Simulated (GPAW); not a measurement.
Runs of GPAW 26.7.0 on HgSe. It takes space group F-43m (No. 216, cubic). The conventional cell has a = 6.078 Å, b = 6.078 Å, c = 6.078 Å, α = 90.00°, β = 90.00°, γ = 90.00°. Around Hg (site symmetry -43m) lie 4 Se at 2.63 Å. Se (site symmetry -43m) has 4 Hg at 2.63 Å as nearest neighbours. 

```csv
task,level,potentials or basis,cell,k mesh,cutoff (eV),smearing,maxiter,kernel,eta,response ecut,scissors,gap on the mesh (eV),pressure (GPa)
single point,PBEsol,"PAW data sets generated in the run's folder for this functional, pw",the cell as VASP's run set it,8 × 8 × 8,600,gaussian 0.05 eV,150,-,-,-,-,none,1.9
optical spectrum,BLYP,"PAW data sets generated in the run's folder for this functional, pw",as given,6 × 6 × 6,500,fermi-dirac 0.05 eV,150,RPA,0.1 eV,40 eV,0 eV,none,-
electron localisation function,PBE,"GPAW PAW data sets (gpaw-data 1.2.1), pw",as given,5 × 5 × 5,510,fermi-dirac 0.01 eV,150,-,-,-,-,none,5.1
single point,BLYP,"PAW data sets generated in the run's folder for this functional, pw",as given,6 × 6 × 6,500,fermi-dirac 0.05 eV,80,-,-,-,-,none,(a)
Fermi surface,PBE+D3(BJ)+ATM,"GPAW PAW data sets (gpaw-data 1.2.1), pw",as given,5 × 5 × 5,510,fermi-dirac 0.01 eV,150,-,-,-,-,none,3.2
electron localisation function,PBE+D3(BJ),"GPAW PAW data sets (gpaw-data 1.2.1), pw",cell strained at random at fixed volume,8 × 8 × 8,600,improved-tetrahedron-method,150,-,-,-,-,(b),2.9
energy-loss spectrum,BLYP,"PAW data sets generated in the run's folder for this functional, pw",as given,6 × 6 × 6,500,fermi-dirac 0.05 eV,150,RPA,0.2 eV,40 eV,-,none,-
```

Alike in all rows: no spin polarisation.

**Question.** Fill in the values left out.

**Answer.** (a) 8.6; (b) 0.05.

Caveats: the cutoff is short for stress and forces, so pressures can be off by a GPa or more (some runs); the intraband term hangs on this k mesh (some runs); the long-wavelength limit can be off by several per cent where d states take part (some runs); independent-particle spectra lack excitons (some runs); pairwise dispersion overbinds metals, which lowers pressure and volume (some runs); spin-orbit coupling is left out, which moves the levels of the heavy elements (some runs); the highest transitions drop out of the frequency grid (some runs).

A k mesh can miss the band edges, and the runs leave out spin-orbit coupling on Hg, Se.

A gap of «none» marks a metal or a gap under the smearing width.

Cost: 7 timed runs behind this took 6.1 s to 9.9 min of wall time each (median 24 s), on one thread of Arm Neoverse V1 or Arm Neoverse V2. Among them: BLYP single point, 12 s; PBEsol single point, 24 s. The times give a sense of scale, and aren't a controlled comparison. The hosts were shared with other jobs.
